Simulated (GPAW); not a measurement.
Runs of GPAW 26.7.0 on Hf. Symmetry: P6_3/mmc, No. 194, hexagonal system. Conventional cell: a = 3.197 Å, b = 3.197 Å, c = 5.058 Å, α = 90.00°, β = 90.00°, γ = 120.00°. Hf (site symmetry -6m2) has 12 Hf at 3.13 to 3.20 Å as nearest neighbours. 

```tsv
task	level	potentials or basis	cell	k mesh	smearing	optimizer	fmax	max steps	band path	band points	gap on the mesh (eV)	pressure (GPa)	relaxed volume (Å³/atom)
relaxation of cell and atoms	r2SCAN+D4	GPAW PAW data sets (gpaw-data 1.2.1), pw	relaxed	7 × 7 × 4	fermi-dirac 0.05 eV	BFGS	0.02 eV/Å	60	-	-	none	0.0	(b)
single point	PBE	GPAW PAW data sets (gpaw-data 1.2.1), pw	as given	10 × 10 × 5	gaussian 0.023 eV	-	-	-	-	-	none	0.9	-
band structure	revPBE	the program's PAW data sets (release 1.2.1) made for this functional, pw	as given	10 × 10 × 5	fermi-dirac 0.05 eV	-	-	-	GMKGALHA,LM,KH	100	-	3.0	-
single point	PBE	GPAW PAW data sets (gpaw-data 1.2.1), pw	as given	10 × 10 × 5	gaussian 0.018 eV	-	-	-	-	-	none	0.9	-
relaxation of cell and atoms	BLYP	PAW data sets generated in the run's folder for this functional, pw	relaxed	10 × 10 × 5	fermi-dirac 0.05 eV	FIRE	0.02 eV/Å	60	-	-	none	0.0	23.12
single point	PBE	GPAW PAW data sets (gpaw-data 1.2.1), pw	as given	10 × 10 × 5	gaussian 0.02 eV	-	-	-	-	-	none	0.9	-
relaxation of cell and atoms	RPBE	the program's PAW data sets (release 1.2.1) made for this functional, pw	relaxed	10 × 10 × 5	fermi-dirac 0.05 eV	LBFGS	0.02 eV/Å	100	-	-	none	-0.1	23.20
relaxation of cell and atoms	PBE+D3(BJ)	GPAW PAW data sets (gpaw-data 1.2.1), pw	relaxed	10 × 10 × 5	fermi-dirac 0.05 eV	FIRE	0.02 eV/Å	100	-	-	none	0.1	(a)
relaxation of cell and atoms	PBEsol	PAW data sets generated in the run's folder for this functional, pw	relaxed	10 × 10 × 5	fermi-dirac 0.05 eV	BFGS	0.02 eV/Å	60	-	-	none	0.1	21.65
relaxation of cell and atoms	BLYP+D4	PAW data sets generated in the run's folder for this functional, pw	relaxed	10 × 10 × 5	fermi-dirac 0.05 eV	BFGS	0.02 eV/Å	60	-	-	none	0.0	22.54
single point	PBEsol	PAW data sets generated in the run's folder for this functional, pw	as given	10 × 10 × 5	fermi-dirac 0.05 eV	-	-	-	-	-	none	-3.5	-
relaxation of cell and atoms	PBEsol+D3(BJ)	PAW data sets generated in the run's folder for this functional, pw	relaxed	8 × 8 × 5	fermi-dirac 0.05 eV	BFGS	0.02 eV/Å	60	-	-	none	0.0	21.01
```

Alike in all rows: no spin polarisation; cutoff (eV) 600.

Question: Fill in the values left out.

Answer: (a) 21.87; (b) 22.37.

Caveats: the real-space grid changes only in steps as the cell moves (some runs); pairwise dispersion overbinds metals, which lowers pressure and volume (some runs); the PAW data sets were made with another functional, which shifts forces and pressure a little (some runs).

A k mesh can miss the band edges, and the runs leave out spin-orbit coupling on Hf.

A gap of «none» marks a metal or a gap under the smearing width.

Not every run made on this cell is shown here.

Time and hardware: 12 timed runs behind this (inputs of 2 atoms) needed 28 s to 3.9 min of wall time each (median 99 s), on one thread of various Arm Neoverse and Intel Xeon processors. Among them: PBEsol single point, 28 s; revPBE band structure, 56 s; BLYP+D4 cell relaxation, 1.7 min; PBEsol+D3(BJ) cell relaxation, 1.7 min; r2SCAN+D4 cell relaxation, 2.7 min; BLYP cell relaxation, 3.9 min. The times give a sense of scale, and aren't a controlled comparison. The hosts were shared, so the times are rough.
